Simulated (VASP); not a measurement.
Te2Pd (Merenskyite):

```
Te Pd
1.0
     3.95847    0.00000    0.00000
    -1.97923    3.42813    0.00000
     0.00000    0.00000    4.96015
Te Pd
2 1
Direct
  0.33333 0.66667 0.26717
  0.66667 0.33333 0.73283
  0.00000 0.00000 0.00000
```

The cell isn't the ideal one: a relaxed cell with its volume scaled by 0.94.

- Program: VASP 6.6.1
- Task: relaxation of shape and atoms at fixed volume
- Functional: PBEsol
- Potentials or basis: VASP PAW PBE potentials, release 64 (Te, Pd)
- Cutoff: 600 eV
- k mesh: 12 × 12 × 7
- Occupations: methfessel-paxton, width 0.1 eV
- Spin: no spin polarisation

At the start: pressure 6.9 GPa; volume 22.44 Å³/atom.

Q: Where does the relaxation end?

A: Over 4 steps the energy falls by 7.8 meV/atom; space group P-3m1 (No. 164, to 0.05 Å).

The path:
```tsv
step	energy change (eV)	largest force (eV/Å)	pressure (GPa)
1	0.0000	0.4731	6.88
2	-0.0184	0.2215	5.87
3	-0.0232	0.0111	5.10
4	-0.0233	0.0009	5.14
```

Final structure:
```
Te Pd
1.0
     3.98065    0.00000    0.00000
    -1.99033    3.44735    0.00000
     0.00000    0.00000    4.90501
Te Pd
2 1
Cartesian
  0.0000 2.2982 1.3521
  1.9903 1.1491 3.5529
  0.0000 0.0000 0.0000
```

Caveat: the PAW data sets were made with another functional, which shifts forces and pressure a little.

Timing: the PBEsol relaxation behind this (3 atoms in its input) took 3.6 min of wall time on one MPI rank of Intel Xeon Platinum 8488C (Sapphire Rapids). Command: `mpirun -np 1 vasp_std > vasp.out`. The host was shared with other jobs.
